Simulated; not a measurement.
# How far is PAW off for LiH?

```
Li H
1.0
     0.00000    2.03250    2.03250
     2.03250    0.00000    2.03250
     2.03250    2.03250    0.00000
Li H
1 1
Direct
  0.00000 0.00000 0.00000
  0.50000 0.50000 0.50000
```

Atoms are numbered in the order listed.

The conventional cell has a = 4.065 Å, b = 4.065 Å, c = 4.065 Å, α = 90.00°, β = 90.00°, γ = 90.00°. Li (atom 1) is surrounded by 6 H at 2.03 Å. Around H (atom 2) lie 6 Li at 2.03 Å.

The cell is COD entry 1010896, as deposited and not checked against the literature; nothing was relaxed. It differs from other determinations.

All numbers are computed: DFT, PBE, PAW with the program's default frozen-core files, scalar-relativistic; DFT, PBE, all-electron LAPW, scalar-relativistic.

For PAW: a Γ-centred 11×11×11 k mesh, Fermi–Dirac smearing of 0.03 eV, cutoff 420 eV, no spin polarisation. LAPW targets a basis error of 1 meV/atom. The runs share mesh, smearing and spin set-up. Plane-wave (PAW) pressures include the program's estimate of the Pulay term.

Stress and pressure are positive in compression.

Levels count from the top of the valence band.

PAW results:

```json
{"quantity": "pressure (GPa)", "PAW": "-1.46"}
{"quantity": "band gap (eV)", "PAW": "3.015"}
{"quantity": "highest filled level at U (eV)", "PAW": "-0.478"}
{"quantity": "lowest empty level at U (eV)", "PAW": "4.131"}
{"quantity": "highest filled level at W (eV)", "PAW": "-0.207"}
{"quantity": "lowest empty level at W (eV)", "PAW": "5.238"}
{"quantity": "highest filled level at K (eV)", "PAW": "-0.478"}
{"quantity": "lowest empty level at K (eV)", "PAW": "4.131"}
```

Q: What does full-potential LAPW give for the same quantities?

A: 
```tsv
quantity	LAPW
pressure (GPa)	-1.47
band gap (eV)	3.014
highest filled level at U (eV)	-0.478
lowest empty level at U (eV)	4.129
highest filled level at W (eV)	-0.208
lowest empty level at W (eV)	5.236
highest filled level at K (eV)	-0.478
lowest empty level at K (eV)	4.129
```

Of two timed runs behind this (inputs of 2 atoms), the shorter took 3.8 s of wall time and the longer 10 s, on one thread (processor not recorded). The program was a development build.
